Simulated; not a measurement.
## Zone-centre modes in MgO

Method: DFT PBE, scalar-relativistic, plane waves, PAW. The runs took a 420 eV cutoff, a Γ-centred 8×8×6 mesh and Gaussian smearing (0.05 eV). No spin polarisation.

The starting cell (relaxed at this level):

```xyz
4
Lattice="0.0000 -2.1269 -2.1269 0.0000 2.1269 -2.1269 4.2538 0.0000 0.0000" Properties=species:S:1:pos:R:3 pbc="T T T"
Mg    2.1269    0.0000   -2.1269
Mg    0.0000    0.0000    0.0000
O     0.0000    0.0000   -2.1269
O     2.1269    0.0000    0.0000
```

Harmonic modes by finite displacements of 0.02 Å, without the LO–TO term. The cell doubles the primitive one, so its zone centre also holds the primitive cell's point q = (0, 1/2, 1/2).

Task: At this geometry, is the structure stable against these modes?

Result: Yes: no mode is imaginary beyond 10 cm⁻¹, and only the three translations lie near zero.

Task: List the wavenumbers in cm⁻¹.

Result: 0, 0, 0, 280, 280, 365, 365, 365, 400, 418, 418, 526.

Cost: 1 run of about 0.19 core-minutes, on Oxide Virtual Turin-like Processor (Zen 5) (shared hosts).